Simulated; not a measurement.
# Al (Im-3m): a series of runs

The runs below take Al through single point, equation of state, with PBE.

Everything below comes from runs of the program. Logs are shortened: lines on timing, memory, paths and dates and some standing lists are left out, and cuts for length are marked.

### 1 The crystal as given

The structure is cubic, space group Im-3m (No. 229). The conventional cell has a = 3.182 Å, b = 3.182 Å, c = 3.182 Å, α = 90.00°, β = 90.00°, γ = 90.00°. Al (site symmetry m-3m) is surrounded by 8 Al at 2.76 Å.

This isn't the form of Al at room conditions, which is fcc.

### 2 Single point, PBE, collinear spin, ferromagnetic start, 15.15 Å³/atom (volume scaled by 0.94)

File input.yaml:

```yaml
crystal:
  lattice:
    - [-1.5587357247, 1.5587357247, 1.5587357247]
    - [1.5587357247, -1.5587357247, 1.5587357247]
    - [1.5587357247, 1.5587357247, -1.5587357247]
  atoms:
    - { symbol: Al, position: [0.0, 0.0, 0.0], spin: 1.0 }
kpoints:
  mp_grid: { grid: [12, 12, 12] }
scf:
  occupations: { method: fermi_dirac, width: 0.1 }
hamiltonian:
  xc: pbe
  pseudopotentials:
    kind: all_electron
    lapw: { basis_error: 0.002 }
    nuclear_model: point
magnetization:
  spin_polarized: true
  initial_magnetization: 1.0
  spin_locking: { lock_magnetization: hard }
output:
  forces: true
  stress: true
  eigenvalues: true
```

Potentials or basis: all-electron LAPW, point nuclei.

Started as:

```bash
dft run input.yaml --threads 1 --pin off --max-ram 2560MiB --backend cpu --events-out ev --progress --plain --runs-dir out
```

Log:

```text
Warning: RAYON_NUM_THREADS=1 ignored (pool sized by the plan → 1); use --threads N
LAPW: plane waves up to 6.068 Å⁻¹, error target 2.0e-3 eV per atom; small_component_spin mean_spin; Al in spheres of 1.350 Å, 11 of its electrons in bands, Dirac shells [] (how accurate: hamiltonian.pseudopotentials.lapw.basis_error, Limitations)
Engine: dft, aarch64-unknown-linux-gnu
Pseudopotentials: kind: all_electron
Pseudopotential: Al, LAPW, valence charge 11, lapw/all_electron/scalar/Al, Koelling and Harmon's equation, point nucleus
Functional definition: PBE
  parameter kappa = 0.804
  parameter beta = 0.06672455060314922
  exchange = pbe_x(kappa = kappa, mu = beta*pi^2/3)
  correlation = pbe_c(beta = beta)
Crystal: 1 atoms, lattice volume = 15.149 Å³
Basis set: ecut = 140.28229019005065 eV, 55 PW (Γ), exchange–correlation at level 2
Bands: 10, of which v1, the nominal top of the filled ones, is band 6 counted from 1 (5 counted from 0)
Symmetry: 48 space group operations
Space group: Im-3m (ITA 229), of the structure as read, at distance tolerance 2.5e-5 Å
Magnetic group: BNS 229.140 (UNI 1642), of the structure as read, at distance tolerance 2.5e-5 Å
k-points: 72 of 1728
Non-local potential: Al, projectors of the file, none
Initial density: superposition of atomic densities (chi_scale 0.1, normalization cell)
Starting moments: Σ|m| = 1 μB on 1 of 1 site
Initial wavefunctions: plane waves of lowest kinetic energy (no species holds an atomic orbital)
Functional: x = pbe(κ = 0.804, μ = 0.2195149727645171), c = pbe(β = 0.06672455060314922)
iter 1 solved again at ethr=1.07e-4 eV; its pass at ethr=1.00e-1 eV (dr2=1.18e-2 eV) is discarded
SCF iter   1: F=—  HF=-6606.438810 eV  |F-HF|=—  |Δ(HF+E_count)|=         —  Δρ=6.95e-3 (↑5.04e-3 ↓6.95e-3)  dr2=1.19e-2  dr2_m=5.93e-4  M=1.000 μB ∫|m|=1.000 μB  β_m=0.30  ethr=1.07e-4  ⟨swp⟩=3.3  Hψ=11128  notcnv=0
preconditioner: auto → none  [metal: Δε(μ)=0.033 eV  Ē_g=13.636 eV  σ=0.100 eV  W_gap=0.08  n_scr=0 (ndim 8)  ℏωp=16.5 eV  f_vac=0.000  D(μ)=0.35/eV (n_scr^D=0)]
SCF iter   2: F=—  HF=-6606.430703 eV  |F-HF|=—  |Δ(HF+E_count)|=   8.11e-3  Δρ=4.96e-3 (↑3.30e-3 ↓4.96e-3)  dr2=5.26e-3  dr2_m=4.19e-4  M=1.000 μB ∫|m|=1.000 μB  β_m=0.60  ethr=1.07e-4  ⟨swp⟩=2.0  Hψ=3903  notcnv=0
iter 3 solved again at ethr=7.82e-8 eV; its pass at ethr=4.78e-5 eV (dr2=8.60e-6 eV) is discarded
SCF iter   3: F=—  HF=-6606.428260 eV  |F-HF|=—  |Δ(HF+E_count)|=   2.44e-3  Δρ=6.61e-4 (↑6.61e-4 ↓5.50e-4)  dr2=8.58e-6  dr2_m=4.67e-5  M=1.000 μB ∫|m|=1.000 μB  β_m=0.67  ethr=7.82e-8  ⟨swp⟩=2.1  Hψ=7523  notcnv=0
SCF iter   4: F=—  HF=-6606.428628 eV  |F-HF|=—  |Δ(HF+E_count)|=         —  Δρ=2.68e-4 (↑2.68e-4 ↓1.80e-4)  dr2=1.01e-6  dr2_m=6.89e-6  M=1.000 μB ∫|m|=1.000 μB  β_m=0.83  ethr=7.80e-8  ⟨swp⟩=3.1  Hψ=4173  notcnv=0
the basis was enlarged: its passes take 1.8 MiB over the memory plan, 2 of 2 planned eigensolver slots
SCF iter   5: F=—  HF=-6606.428684 eV  |F-HF|=—  |Δ(HF+E_count)|=   5.57e-5  Δρ=1.16e-5 (↑5.44e-6 ↓1.16e-5)  dr2=6.11e-9  dr2_m=8.43e-9  M=1.000 μB ∫|m|=1.000 μB  β_m=0.92  ethr=9.16e-9  ⟨swp⟩=3.6  Hψ=4286  notcnv=0
SCF iter   6: F=-6606.428684 eV  HF=-6606.428684 eV  |F-HF|=3.49e-10  |Δ(HF+E_count)|=   1.04e-7  Δρ=8.91e-7 (↑6.54e-7 ↓8.91e-7)  dr2=5.68e-12  dr2_m=8.28e-11  M=1.000 μB ∫|m|=1.000 μB  ethr=5.56e-11  ⟨swp⟩=3.2  Hψ=4194  notcnv=0
SCF 1 converged in 6 iterations: F = -6606.428684 eV  dr2 = 5.68e-12
SCF converged after 6 iterations
Magnetization: 1.0000 μB (6.0000 up, 5.0000 down)
Absolute magnetization: 1.0000 μB (∫|ρ↑−ρ↓|)
Spin contamination: 0.0000 ħ² per cell (⟨S²⟩ above its minimum at these occupations)
Per-site moments (μB) at R_I (Å): [(0.7072395693782392, 1.3499047152613957)]
Free energy (F): -6606.428684 eV
Harris-Foulkes:  -6606.428684 eV  (|F-HF|=3.49e-10)
Internal energy: -6606.417229 eV  (E = F + TS)
E sigma→0 (E₀):  -6606.422956 eV
Entropy (-TS):   -0.011455 eV (-11.455 meV/atom)
Fermi energy:    10.767200 (↑ 12.710278, ↓ 8.824122) eV
--- Per-component energies (eV) ---
  E_band       = -488.069616
  E_kinetic    = 6625.024936
  E_xc         = -508.199704
  E_electrostatic = -12723.242461  (all electrons and nuclei)
  E_smearing   = -0.011455  (= −TS)
  E_closure    = 0.000000  (closes the sum)
  E_atoms      = -6603.786697  (free atoms, spherical and without spin; not in F)
  Σ components = -6606.428684   (vs F -6606.428684, Δ=0.00e0)
  Basis errors (estimates in eV, not in F): energy 7.1e-4 per atom: plane waves 6.5e-4 (3.3e-4 summed), levels above the bands 3.0e-55, relativity 2.2e-8, radial functions 6.0e-5, core shells 2.3e-16; eigenvalues (radial functions only) 1.4e-4; not estimated: angular momenta, meshes, grids; target (lapw.basis_error) 2.0e-3; muffin-tin radii Al 1.350 Å
--- Forces (eV/Å), atoms counted from 1 ---
  atom   1  Al     0.00000000    -0.00000000     0.00000000
  max |Σ_I F_I| component: 1.75e-32 eV/Å
--- Stress (GPa, compression-positive) ---
       17.853507       0.000000       0.000000
        0.000000      17.853507      -0.000000
        0.000000      -0.000000      17.853507
  P = ⅓ Tr σ = 17.8535 GPa (178.535 kbar)
--- Band table (eV; the first three rows and the last of 144) ---
  k-point 0 ↑: bands = ["-92.4250", "-53.8777", "-53.8777", "-53.8777", "-1.4110", "24.0941", "24.0941", "24.0941", "26.4245", "26.4245"]
  k-point 1 ↑: bands = ["-92.4246", "-53.8801", "-53.8786", "-53.8777", "-1.1993", "21.9830", "23.0932", "23.2865", "25.3302", "26.0941"]
  k-point 2 ↑: bands = ["-92.4237", "-53.8864", "-53.8809", "-53.8776", "-0.5663", "18.3996", "21.7324", "21.8508", "23.8324", "25.0022"]
  k-point 71 ↓: bands = ["-92.3007", "-53.7710", "-53.7710", "-53.7710", "13.6507", "13.6507", "13.6507", "14.4259", "14.4259", "18.0612"]
```

Run time: 6.3 s. Hardware: 1 thread of Arm Neoverse N1, shared host; peak memory 0.23 GiB.

Results:

```yaml
Free_energy: -6606.4287 eV
Pressure: 17.9 GPa
Absolute_moment: 1.00 μB per cell
Site_moments: Al +0.71 μB
```

Caveat: the total moment is fixed, so each spin has its own Fermi level.

### 3 Single point, PBE, collinear spin, ferromagnetic start, 15.47 Å³/atom (volume scaled by 0.96)

Changes to input.yaml since step 2:

```diff
@@ -2,5 +2,5 @@
   lattice:
-    - [-1.5587357247, 1.5587357247, 1.5587357247]
-    - [1.5587357247, -1.5587357247, 1.5587357247]
-    - [1.5587357247, 1.5587357247, -1.5587357247]
+    - [-1.5697130985, 1.5697130985, 1.5697130985]
+    - [1.5697130985, -1.5697130985, 1.5697130985]
+    - [1.5697130985, 1.5697130985, -1.5697130985]
   atoms:
```

Potentials or basis: all-electron LAPW, point nuclei.

Started as:

```bash
dft run input.yaml --threads 1 --pin off --max-ram 2560MiB --backend cpu --events-out ev --progress --plain --runs-dir out
```

Wall time 6.1 s (1 thread of Arm Neoverse N1, shared host); peak memory 0.23 GiB.

It converged, with:

```yaml
Free_energy: -6606.4620 eV
Pressure: 15.3 GPa
Absolute_moment: 1.00 μB per cell
Site_moments: Al +0.71 μB
```

Caveat: the total moment is fixed, so each spin has its own Fermi level.

### 4 Single point, PBE, collinear spin, ferromagnetic start, 15.79 Å³/atom (volume scaled by 0.98)

Changes to input.yaml since step 3:

```diff
@@ -2,5 +2,5 @@
   lattice:
-    - [-1.5697130985, 1.5697130985, 1.5697130985]
-    - [1.5697130985, -1.5697130985, 1.5697130985]
-    - [1.5697130985, 1.5697130985, -1.5697130985]
+    - [-1.5805390481, 1.5805390481, 1.5805390481]
+    - [1.5805390481, -1.5805390481, 1.5805390481]
+    - [1.5805390481, 1.5805390481, -1.5805390481]
   atoms:
```

Started as:

```bash
dft run input.yaml --threads 1 --pin off --max-ram 2560MiB --backend cpu --events-out ev --progress --plain --runs-dir out
```

It took 5.9 s on 1 thread of Arm Neoverse N1, shared host; peak memory 0.23 GiB.

It converged, with:

| Property | Result |
| --- | --- |
| Free energy | -6606.4904 eV |
| Pressure | 13.0 GPa |
| Absolute moment | 1.00 μB per cell |
| Site moments | Al +0.71 μB |

Caveat: the total moment is fixed, so each spin has its own Fermi level.

### 5 Single point, PBE, collinear spin, ferromagnetic start, 16.12 Å³/atom

Changes to input.yaml since step 4:

```diff
@@ -2,5 +2,5 @@
   lattice:
-    - [-1.5805390481, 1.5805390481, 1.5805390481]
-    - [1.5805390481, -1.5805390481, 1.5805390481]
-    - [1.5805390481, 1.5805390481, -1.5805390481]
+    - [-1.59121869, 1.59121869, 1.59121869]
+    - [1.59121869, -1.59121869, 1.59121869]
+    - [1.59121869, 1.59121869, -1.59121869]
   atoms:
```

Started as:

```bash
dft run input.yaml --threads 1 --pin off --max-ram 2560MiB --backend cpu --events-out ev --progress --plain --runs-dir out
```

It took 6 s on 1 thread of Arm Neoverse N1, shared host; peak memory 0.23 GiB.

The run converged. Its results:

```yaml
Free_energy: -6606.5145 eV
Pressure: 10.9 GPa
Absolute_moment: 1.00 μB per cell
Site_moments: Al +0.71 μB
```

Caveat: the total moment is fixed, so each spin has its own Fermi level.

### 6 Single point, PBE, collinear spin, ferromagnetic start, 16.44 Å³/atom (volume scaled by 1.02)

Changes to input.yaml since step 5:

```diff
@@ -2,5 +2,5 @@
   lattice:
-    - [-1.59121869, 1.59121869, 1.59121869]
-    - [1.59121869, -1.59121869, 1.59121869]
-    - [1.59121869, 1.59121869, -1.59121869]
+    - [-1.6017568692, 1.6017568692, 1.6017568692]
+    - [1.6017568692, -1.6017568692, 1.6017568692]
+    - [1.6017568692, 1.6017568692, -1.6017568692]
   atoms:
```

Potentials or basis: all-electron LAPW, point nuclei.

Started as:

```bash
dft run input.yaml --threads 1 --pin off --max-ram 2560MiB --backend cpu --events-out ev --progress --plain --runs-dir out
```

Run time: 6.1 s. Hardware: 1 thread of Arm Neoverse N1, shared host; peak memory 0.23 GiB.

Results (log left out):

```yaml
Free_energy: -6606.5344 eV
Pressure: 9.0 GPa
Absolute_moment: 1.00 μB per cell
Site_moments: Al +0.72 μB
```

Caveat: the total moment is fixed, so each spin has its own Fermi level.

### 7 Single point, PBE, collinear spin, ferromagnetic start, 16.76 Å³/atom (volume scaled by 1.04)

Changes to input.yaml since step 6:

```diff
@@ -2,5 +2,5 @@
   lattice:
-    - [-1.6017568692, 1.6017568692, 1.6017568692]
-    - [1.6017568692, -1.6017568692, 1.6017568692]
-    - [1.6017568692, 1.6017568692, -1.6017568692]
+    - [-1.6121581793, 1.6121581793, 1.6121581793]
+    - [1.6121581793, -1.6121581793, 1.6121581793]
+    - [1.6121581793, 1.6121581793, -1.6121581793]
   atoms:
```

Started as:

```bash
dft run input.yaml --threads 1 --pin off --max-ram 2560MiB --backend cpu --events-out ev --progress --plain --runs-dir out
```

Wall time 5.9 s (1 thread of Arm Neoverse N1, shared host); peak memory 0.22 GiB.

It converged, with:

| Property | Result |
| --- | --- |
| Free energy | -6606.5508 eV |
| Pressure | 7.3 GPa |
| Absolute moment | 1.00 μB per cell |
| Site moments | Al +0.72 μB |

Caveat: the total moment is fixed, so each spin has its own Fermi level.

### 8 Single point, PBE, collinear spin, ferromagnetic start, 17.08 Å³/atom (volume scaled by 1.06)

Changes to input.yaml since step 7:

```diff
@@ -2,5 +2,5 @@
   lattice:
-    - [-1.6121581793, 1.6121581793, 1.6121581793]
-    - [1.6121581793, -1.6121581793, 1.6121581793]
-    - [1.6121581793, 1.6121581793, -1.6121581793]
+    - [-1.6224269796, 1.6224269796, 1.6224269796]
+    - [1.6224269796, -1.6224269796, 1.6224269796]
+    - [1.6224269796, 1.6224269796, -1.6224269796]
   atoms:
```

Started as:

```bash
dft run input.yaml --threads 1 --pin off --max-ram 2560MiB --backend cpu --events-out ev --progress --plain --runs-dir out
```

It took 6 s on 1 thread of Arm Neoverse N1, shared host; peak memory 0.22 GiB.

The run converged. Its results:

```yaml
Free_energy: -6606.5638 eV
Pressure: 5.7 GPa
Absolute_moment: 1.00 μB per cell
Site_moments: Al +0.72 μB
```

Caveat: the total moment is fixed, so each spin has its own Fermi level.

### 9 Equation of state, PBE, collinear spin, ferromagnetic start

Potentials or basis: all-electron LAPW, point nuclei.

No new run: the results of the series are fitted here.

Results:

- Equilibrium volume: 18.57 Å³/atom (rough: see the caveat)
- Bulk modulus: 57 GPa (rough)

Energy against volume, from the lowest point:
```
volume (Å³/atom)  energy (meV/atom)
          15.149             135.11
          15.471             101.81
          15.793              73.37
          16.116              49.33
          16.438              29.35
          16.760              13.02
          17.083               0.00
```

Caveat: the minimum lies near or beyond the end of the volumes run; the total moment is fixed, so each spin has its own Fermi level.

### 10 The reference run

An earlier run on the cell as given: functional PBE; potentials or basis all-electron LAPW, scalar-relativistic; cutoff 147 eV (chosen from the basis error); basis error allowed 0.001 eV/atom; k mesh 12 × 12 × 12; occupations fermi-dirac, width 0.05 eV; no spin polarisation.

* Pressure: 3.8 GPa
* Band gap on the k mesh: none (metal or under the smearing width)
